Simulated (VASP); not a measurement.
# VH2 (Fm-3m) in VASP: a series of runs

Aim: see how the results for VH2 move with the level of theory and the settings. Levels: PBE, PBEsol. Tasks: single point, electron localisation function.

Everything below comes from runs of VASP 6.6.1. Logs are shortened: lines on timing, memory, paths and dates and some standing lists are left out, and cuts for length are marked.

## 1. Starting point

The structure is cubic, space group Fm-3m (No. 225). Conventional cell: a = 4.271 Å, b = 4.271 Å, c = 4.271 Å, α = 90.00°, β = 90.00°, γ = 90.00°. Around V (site symmetry m-3m) lie 8 H at 1.85 Å. Around H (site symmetry -43m) lie 4 V at 1.85 Å.

## 2. Single point, PBE, collinear spin, ferromagnetic start

INCAR reads:

```
PREC = Accurate
ENCUT = 520
EDIFF = 1E-7
ISMEAR = -1
SIGMA = 0.05
LREAL = F
LASPH = T
NELM = 150
ALGO = Normal
ISIF = 2
LWAVE = F
LCHARG = F
ISPIN = 2
MAGMOM = 3.5 0 0
LORBIT = 11
LMAXMIX = 4
GGA = PE
NBANDS = 18
```

KPOINTS reads:

```
Automatic mesh
0
Gamma
  11 11 11
```

POSCAR reads:

```
VH2
1.0
    0.0000000000      2.1355000000      2.1355000000
    2.1355000000      0.0000000000      2.1355000000
    2.1355000000      2.1355000000      0.0000000000
V H
1 2
Direct
    0.0000000000      0.0000000000      0.0000000000
    0.7500000000      0.7500000000      0.7500000000
    0.2500000000      0.2500000000      0.2500000000
```

Potentials or basis: VASP PAW PBE potentials, release 64 (V_sv, H).

Run with:

```bash
> cat potpaw_PBE.64/V_sv/POTCAR potpaw_PBE.64/H/POTCAR > POTCAR
> mpirun -np 1 vasp_std > vasp.out
```

OUTCAR:

```text
PREC = Accurate
   ENCUT = 520
   EDIFF = 1E-7
   ISMEAR = -1
   LREAL = F
   LASPH = T
   NELM = 150
   ISIF = 2
   ISPIN = 2
   LORBIT = 11
   GGA = PE

 ion  position               nearest neighbor table
   1  0.000  0.000  0.000-   2 1.85   2 1.85   2 1.85   3 1.85   3 1.85   3 1.85   3 1.85   2 1.85

   2  0.750  0.750  0.750-   1 1.85   1 1.85   1 1.85   1 1.85
   3  0.250  0.250  0.250-   1 1.85   1 1.85   1 1.85   1 1.85

  LATTYP: Found a face centered cubic cell.
 ALAT       =     4.2710000000

  Lattice vectors:

 A1 = (   0.0000000000,   2.1355000000,   2.1355000000)
 A2 = (   2.1355000000,   0.0000000000,   2.1355000000)
 A3 = (   2.1355000000,   2.1355000000,   0.0000000000)

Analysis of symmetry for initial positions (statically):
=====================================================================
 Subroutine PRICEL returns:
 Original cell was already a primitive cell.

 Routine SETGRP: Setting up the symmetry group for a
 face centered cubic supercell.

 Subroutine GETGRP returns: Found 48 space group operations
 (whereof 48 operations were pure point group operations)
 out of a pool of 48 trial point group operations.

The static configuration has the point symmetry O_h .

Analysis of symmetry for dynamics (positions and initial velocities):
=====================================================================
 Subroutine PRICEL returns:
 Original cell was already a primitive cell.

 Routine SETGRP: Setting up the symmetry group for a
 face centered cubic supercell.

 Subroutine GETGRP returns: Found 48 space group operations
 (whereof 48 operations were pure point group operations)
 out of a pool of 48 trial point group operations.

The dynamic configuration has the point symmetry O_h .

Analysis of structural, dynamic, and magnetic symmetry:
=====================================================================
 Subroutine PRICEL returns:
 Original cell was already a primitive cell.

 Routine SETGRP: Setting up the symmetry group for a
 face centered cubic supercell.

 Subroutine GETGRP returns: Found 48 space group operations
 (whereof 48 operations were pure point group operations)
 out of a pool of 48 trial point group operations.

The overall configuration has the point symmetry O_h .

 Subroutine INISYM returns: Found 48 space group operations
 (whereof 48 operations are pure point group operations),
 and found     1 'primitive' translations

----------------------------------------------------------------------------------------

                                     Primitive cell
[... 118 lines left out ...]
   GGA     = PE    functional components
   LHFCALC =     F    Hartree Fock is set to
   AEXX    =    0.0000 exact exchange contribution
   IVDW    =     0    specifies the selected vdW correction
   LEPSILON=     F    determine dielectric tensor
   LRPA    =     F    only Hartree local field effects (RPA)
 spin polarized calculation
  energy-cutoff  :      520.00
  volume of cell :       19.48
 maximum number of plane-waves:       534
   NGX = 11   NGY = 11   NGZ = 11

 number of electron      15.0000005 magnetization       0.0002626

 Free energy of the ion-electron system (eV)
  ---------------------------------------------------
  ext. energy  EPLUGINS =         0.00000000
  ---------------------------------------------------
  free energy    TOTEN  =       -16.38070552 eV

  energy without entropy =      -16.36814740  energy(sigma->0) =      -16.37442646

 E-fermi :   8.0725     XC(G=0): -12.1225

 val. band max:        8.0450972079   @ k =  -0.3636   0.2727   0.0909
 cond. band min:       8.0941737795   @ k =  -0.2727   0.2727   0.0909
 fundamental gap:      0.0490765716
 Fermi energy:         8.0725091134

 spin component 1

 k-point     1 :       0.0000    0.0000    0.0000
  band No.  band energies     occupation
      1     -56.5316      1.00000
      2     -30.2299      1.00000
      3     -30.2299      1.00000
      4     -30.2299      1.00000
      5      -3.2587      1.00000
      6       7.1270      1.00000
[... 493 lines left out ...]
     17      29.7838      0.00000
     18      31.9050      0.00000

 [... further k-points ...]

 spin component 2

 k-point     1 :       0.0000    0.0000    0.0000
  band No.  band energies     occupation
      1     -56.5313      1.00000
      2     -30.2297      1.00000
      3     -30.2297      1.00000
      4     -30.2297      1.00000
      5      -3.2587      1.00000
      6       7.1271      1.00000
[... 493 lines left out ...]
     17      29.7840      0.00000
     18      31.9051      0.00000

 [... further k-points ...]

------------------------ aborting loop because EDIFF is reached ----------------------------------------

  FORCE on cell =-STRESS in cart. coord.  units (eV):
  Direction    XX          YY          ZZ          XY          YZ          ZX
  --------------------------------------------------------------------------------------
  -------------------------------------------------------------------------------------
  Total       -0.8323592     -0.8323592     -0.8323592      0.0000000      0.0000000      0.0000000
  in kB      -68.4687888    -68.4687888    -68.4687888      0.0000000      0.0000000      0.0000000
  external PRESSURE =     -68.4687888 kB  Pullay stress =       0.0000000 kB

 VOLUME and BASIS-vectors are now :
 -----------------------------------------------------------------------------
  energy-cutoff  :      520.00
  volume of cell :       19.48
      direct lattice vectors                 reciprocal lattice vectors
     0.000000000  2.135500000  2.135500000    -0.234137204  0.234137204  0.234137204
     2.135500000  0.000000000  2.135500000     0.234137204 -0.234137204  0.234137204
     2.135500000  2.135500000  0.000000000     0.234137204  0.234137204 -0.234137204

 POSITION                                       TOTAL-FORCE (eV/Angst)
 -----------------------------------------------------------------------------------
      0.00000      0.00000      0.00000         0.000000      0.000000      0.000000
      3.20325      3.20325      3.20325         0.000000      0.000000      0.000000
      1.06775      1.06775      1.06775        -0.000000     -0.000000     -0.000000
 -----------------------------------------------------------------------------------
    total drift:                               -0.000000     -0.000000     -0.000000

  FREE ENERGIE OF THE ION-ELECTRON SYSTEM (eV)
  ---------------------------------------------------
  free  energy   TOTEN  =       -16.3807055159 eV

  energy  without entropy=      -16.3681473974  energy(sigma->0) =      -16.37442646

 total charge

# of ion       s       p       d       tot
------------------------------------------
    1        2.206   6.211   3.148  11.566
    2        0.573   0.026   0.000   0.599
    3        0.573   0.026   0.000   0.599
--------------------------------------------------
tot          3.352   6.263   3.148  12.764

 magnetization (x)

# of ion       s       p       d       tot
------------------------------------------
    1        0.000   0.000   0.000   0.000
    2       -0.000   0.000   0.000  -0.000
    3       -0.000   0.000   0.000  -0.000
--------------------------------------------------
tot         -0.000   0.000   0.000   0.000
```

stdout:

```text
POSCAR found type information on POSCAR V H
 POSCAR found :  2 types and       3 ions
 scaLAPACK will be used
 LDA part: xc-table for (Slater+PW92), standard interpolation
 POSCAR, INCAR and KPOINTS ok, starting setup
 FFT: planning ... GRIDC
 FFT: planning ... GRID_SOFT
 FFT: planning ... GRID
 WAVECAR not read
 entering main loop
```

It took 28 s on 1 thread of AMD EPYC 9R14 (Zen 4), shared host; peak memory 0.13 GiB.

Results:

```yaml
Free_energy: -16.3807 eV
Pressure: -6.8 GPa
Band_gap_on_the_k_mesh: none (metal or under the smearing width)
Net_moment: 0.00 μB per cell
Valence_electrons_inside_the_program's_atomic_spheres: V 11.57; H 0.60
```

Levels at points of the mesh, in eV from the Fermi level:
Spin up:
| k point | band 4 | band 5 | band 6 | band 7 | band 8 | band 9 | band 10 | band 11 | band 12 | band 13 |
| --- | --- | --- | --- | --- | --- | --- | --- | --- | --- | --- |
| (0.00, 0.00, 0.00) | -38.30 | -11.33 | -0.95 | -0.95 | -0.95 | 0.70 | 0.70 | 1.03 | 15.63 | 17.10 |
Spin down:
| k point | band 6 | band 7 | band 8 | band 9 | band 10 | band 11 |
| --- | --- | --- | --- | --- | --- | --- |
| (0.00, 0.00, 0.00) | -0.95 | -0.95 | -0.95 | 0.71 | 0.71 | 1.03 |

## 3. Single point, PBE, collinear spin, ferromagnetic start

INCAR reads:

```
SYSTEM = VH2
PREC = Accurate
ENCUT = 520
EDIFF = 1E-6
ISMEAR = 0
SIGMA = 0.02
LREAL = .False.
LASPH = .True.
NELM = 150
ALGO = Normal
ISIF = 2
LWAVE = .False.
LCHARG = .False.
ISPIN = 2
MAGMOM = 2 0 0
LORBIT = 11
LMAXMIX = 4
GGA = PE
NBANDS = 18
```

KPOINTS reads:

```
Automatic mesh
0
Gamma
  11 11 11
  0 0 0
```

POSCAR reads:

```
VH2
3.0201
    0.000000000000      0.707095791530      0.707095791530
    0.707095791530      0.000000000000      0.707095791530
    0.707095791530      0.707095791530      0.000000000000
V H
1 2
Direct
    0.0000000000      0.0000000000      0.0000000000
    0.7500000000      0.7500000000      0.7500000000
    0.2500000000      0.2500000000      0.2500000000
```

Potentials or basis: VASP PAW PBE potentials, release 64 (V_sv, H).

Run with:

```bash
> cat potpaw_PBE.64/V_sv/POTCAR potpaw_PBE.64/H/POTCAR > POTCAR
> mpirun -np 1 vasp_std > vasp.out
```

It took 46 s on 1 thread of Intel Xeon 6975P-C (Granite Rapids), shared host; peak memory 0.17 GiB.

Results (log left out):

```yaml
Free_energy: -16.3741 eV
Pressure: -6.9 GPa
Band_gap_on_the_k_mesh: none (metal or under the smearing width)
Net_moment: -0.11 μB per cell
Site_moments: V -0.10; H +0.00 μB
Valence_electrons_inside_the_program's_atomic_spheres: V 11.57; H 0.60
```

Levels at points of the mesh, in eV from the Fermi level:
Spin up:
| k point | band 3 | band 4 | band 5 | band 6 | band 7 | band 8 | band 9 | band 10 | band 11 | band 12 |
| --- | --- | --- | --- | --- | --- | --- | --- | --- | --- | --- |
| (0.00, 0.00, 0.00) | -38.26 | -38.26 | -11.33 | -0.93 | -0.93 | -0.93 | 0.77 | 0.77 | 1.02 | 15.62 |
Spin down:
| k point | band 5 | band 6 | band 7 | band 8 | band 9 | band 10 | band 11 | band 12 |
| --- | --- | --- | --- | --- | --- | --- | --- | --- |
| (0.00, 0.00, 0.00) | -11.35 | -0.98 | -0.98 | -0.98 | 0.62 | 0.62 | 1.03 | 15.62 |

## 4. Single point, PBE, collinear spin, ferromagnetic start

run.py reads:

```python
from ase.calculators.vasp import Vasp
from ase.dft.bandgap import bandgap
from ase.io import read

atoms = read('VH2.cif')
atoms.set_initial_magnetic_moments([2.0, 0.0, 0.0])
calc = Vasp(
    directory='calc',
    xc='pbe',
    pp='PBE',
    setups='materialsproject',
    prec='Accurate',
    encut=520,
    ediff=1e-06,
    ismear=0,
    sigma=0.02,
    lreal=False,
    lasph=True,
    nelm=120,
    algo='Fast',
    isif=2,
    lwave=False,
    lcharg=True,
    ispin=2,
    lorbit=11,
    lmaxmix=4,
    lelf=True,
    lvhar=True,
    kpts=[11, 11, 11],
    gamma=True,
)
atoms.calc = calc

print('energy (eV):', atoms.get_potential_energy())
print('free energy (eV):', atoms.get_potential_energy(force_consistent=True))
print('forces (eV/A):')
print(atoms.get_forces())
print('stress (eV/A^3, Voigt):', atoms.get_stress())
print('Fermi level (eV):', calc.get_fermi_level())
print('moment (muB):', atoms.get_magnetic_moment())
print('site moments (muB):', atoms.get_magnetic_moments())
gap, top, bottom = bandgap(calc)
print('band gap (eV):', gap, 'from (spin, k, band)', top, 'to', bottom)
```

VH2.cif reads:

```cif
data_VH2
_cell_length_a 3.02005306
_cell_length_b 3.02005306
_cell_length_c 3.02005306
_cell_angle_alpha 60.00000000
_cell_angle_beta 60.00000000
_cell_angle_gamma 60.00000000
_space_group_name_H-M_alt 'P1'
_space_group_name_Hall 'P 1'
_space_group_IT_number 1
loop_
_space_group_symop_operation_xyz
'x,y,z'
loop_
_atom_site_label
_atom_site_type_symbol
_atom_site_symmetry_multiplicity
_atom_site_Wyckoff_symbol
_atom_site_fract_x
_atom_site_fract_y
_atom_site_fract_z
_atom_site_occupancy
V1 V 1 a 0.0000000000 0.0000000000 0.0000000000 1
H1 H 1 a 0.7500000000 0.7500000000 0.7500000000 1
H2 H 1 a 0.2500000000 0.2500000000 0.2500000000 1
```

Potentials or basis: VASP PAW PBE potentials, release 64 (V_sv, H).

Run with:

```bash
> python run.py
```

Output:

```text
energy (eV): -16.37395766
free energy (eV): -16.3740796
forces (eV/A):
[[ 0. -0.  0.]
 [-0. -0. -0.]
 [ 0.  0.  0.]]
stress (eV/A^3, Voigt): [0.04257286 0.04257286 0.04257286 0.         0.         0.        ]
Fermi level (eV): 8.08261637
moment (muB): 0.1101826
site moments (muB): [ 0.102 -0.001 -0.001]
band gap (eV): 0.0 from (spin, k, band) (None, None, None) to (None, None, None)
```

OUTCAR:

```text
ENCUT = 520.000000
   EDIFF = 1.00e-06
   GGA = PE
   PREC = Accurate
   ISIF = 2
   ISMEAR = 0
   ISPIN = 2
   LORBIT = 11
   NELM = 120
   LASPH = .TRUE.
   LREAL = .FALSE.

 ion  position               nearest neighbor table
   1  0.000  0.000  0.000-   2 1.85   2 1.85   3 1.85   3 1.85   3 1.85   2 1.85   3 1.85   2 1.85

   2  0.750  0.750  0.750-   1 1.85   1 1.85   1 1.85   1 1.85
   3  0.250  0.250  0.250-   1 1.85   1 1.85   1 1.85   1 1.85

  LATTYP: Found a face centered cubic cell.
 ALAT       =     4.2709999965

  Lattice vectors:

 A1 = (   3.0200530600,   0.0000000000,   0.0000000000)
 A2 = (   1.5100265300,   2.6154426707,   0.0000000000)
 A3 = (   1.5100265300,   0.8718142236,   2.4658629977)

Analysis of symmetry for initial positions (statically):
=====================================================================
 Subroutine PRICEL returns:
 Original cell was already a primitive cell.

[... 919 lines left out ...]

 [... further k-points ...]

------------------------ aborting loop because EDIFF is reached ----------------------------------------

  FORCE on cell =-STRESS in cart. coord.  units (eV):
  Direction    XX          YY          ZZ          XY          YZ          ZX
  --------------------------------------------------------------------------------------
  -------------------------------------------------------------------------------------
  Total       -0.8292040     -0.8292040     -0.8292040     -0.0000000     -0.0000000     -0.0000000
  in kB      -68.2092469    -68.2092469    -68.2092469     -0.0000000     -0.0000000     -0.0000000
  external PRESSURE =     -68.2092469 kB  Pullay stress =       0.0000000 kB

 VOLUME and BASIS-vectors are now :
 -----------------------------------------------------------------------------
  energy-cutoff  :      520.00
  volume of cell :       19.48
      direct lattice vectors                 reciprocal lattice vectors
     3.020053060  0.000000000  0.000000000     0.331120010 -0.191172227 -0.135179178
     1.510026530  2.615442671  0.000000000     0.000000000  0.382344454 -0.135179178
     1.510026530  0.871814224  2.465862998     0.000000000  0.000000000  0.405537534

 POSITION                                       TOTAL-FORCE (eV/Angst)
 -----------------------------------------------------------------------------------
      0.00000      0.00000      0.00000         0.000000     -0.000000      0.000000
      4.53008      2.61544      1.84940        -0.000000     -0.000000     -0.000000
      1.51003      0.87181      0.61647         0.000000      0.000000      0.000000
 -----------------------------------------------------------------------------------
    total drift:                                0.000000     -0.000000     -0.000000

  FREE ENERGIE OF THE ION-ELECTRON SYSTEM (eV)
  ---------------------------------------------------
  free  energy   TOTEN  =       -16.3740795976 eV

  energy  without entropy=      -16.3738357166  energy(sigma->0) =      -16.37395766

 total charge

# of ion       s       p       d       tot
------------------------------------------
    1        2.206   6.211   3.148  11.566
    2        0.573   0.026   0.000   0.599
    3        0.573   0.026   0.000   0.599
--------------------------------------------------
tot          3.352   6.263   3.148  12.764

 magnetization (x)

# of ion       s       p       d       tot
------------------------------------------
    1        0.001   0.001   0.101   0.102
    2       -0.001   0.000   0.000  -0.001
    3       -0.001   0.000   0.000  -0.001
--------------------------------------------------
tot         -0.002   0.002   0.101   0.101
```

INCAR:

```text
ENCUT = 520.000000
SIGMA = 0.020000
EDIFF = 1.00e-06
ALGO = Fast
GGA = PE
PREC = Accurate
ISIF = 2
ISMEAR = 0
ISPIN = 2
LMAXMIX = 4
LORBIT = 11
NELM = 120
LASPH = .TRUE.
LCHARG = .TRUE.
LELF = .TRUE.
LVHAR = .TRUE.
LWAVE = .FALSE.
LREAL = .FALSE.
MAGMOM = 1*2.0000 2*0.0000
```

It took 13 s on 1 thread of Intel Xeon 6975P-C (Granite Rapids), shared host; peak memory 0.15 GiB.

What came out:

```
Free energy                                           : -16.3741 eV
Pressure                                              : -6.8 GPa
Band gap on the k mesh                                : none (metal or under the smearing width)
Net moment                                            : 0.11 μB per cell
Site moments                                          : V +0.10; H -0.00 μB
Valence electrons inside the program's atomic spheres : V 11.57; H 0.60
```

(Continued in part 2 of 2.)
